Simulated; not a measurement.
# ScBi, one cell by several methods

```yaml
crystal:
  lattice:
    - [0.00000, 3.01210, 3.01210]
    - [3.01210, 0.00000, 3.01210]
    - [3.01210, 3.01210, 0.00000]
  atoms:
    - { symbol: Sc, position: [0.50000, 0.50000, 0.50000] }
    - { symbol: Bi, position: [0.00000, 0.00000, 0.00000] }
```

Atom numbers follow the list: Sc1, Bi2.

The cell is the one relaxed in the Materials Project (mp-570632), not relaxed further here; entries there can be hypothetical.

No spin–orbit coupling, which matters for the heavy atoms here.

All numbers are computed: DFT, r2SCAN, PAW with the program's default frozen-core files, scalar-relativistic; DFT, r2SCAN, all-electron LAPW, scalar-relativistic.

For PAW: a Γ-centred 10×10×10 k mesh, Fermi–Dirac smearing of 0.08 eV, cutoff 500 eV, no spin polarisation; the PAW files were made with PBE, and the program remakes their frozen cores for this functional. LAPW targets a basis error of 0.5 meV/atom. The runs share mesh, smearing and spin set-up. Plane-wave (PAW) pressures include the program's estimate of the Pulay term.

Stress and pressure are positive in compression.

Levels count from the Fermi level.

PAW results:

```json
{"quantity": "pressure (GPa)", "PAW": "-0.43"}
{"quantity": "highest filled level at K (eV)", "PAW": "-1.660"}
{"quantity": "lowest empty level at K (eV)", "PAW": "0.789"}
{"quantity": "highest filled level at X (eV)", "PAW": "-0.340"}
{"quantity": "lowest empty level at X (eV)", "PAW": "1.407"}
{"quantity": "highest filled level at Γ (eV)", "PAW": "-12.285"}
{"quantity": "lowest empty level at Γ (eV)", "PAW": "0.750"}
```

(1) What does all-electron LAPW give for the same quantities?

## Answers

(1) 
```json
{"quantity": "pressure (GPa)", "LAPW": "-0.44"}
{"quantity": "highest filled level at K (eV)", "LAPW": "-1.661"}
{"quantity": "lowest empty level at K (eV)", "LAPW": "0.789"}
{"quantity": "highest filled level at X (eV)", "LAPW": "-0.339"}
{"quantity": "lowest empty level at X (eV)", "LAPW": "1.408"}
{"quantity": "highest filled level at Γ (eV)", "LAPW": "-12.289"}
{"quantity": "lowest empty level at Γ (eV)", "LAPW": "0.750"}
```

Timing: of two timed runs behind this (inputs of 2 atoms), the shorter needed 19 s of wall time and the longer 24 s, on one thread (processor not recorded). The program was a development build.
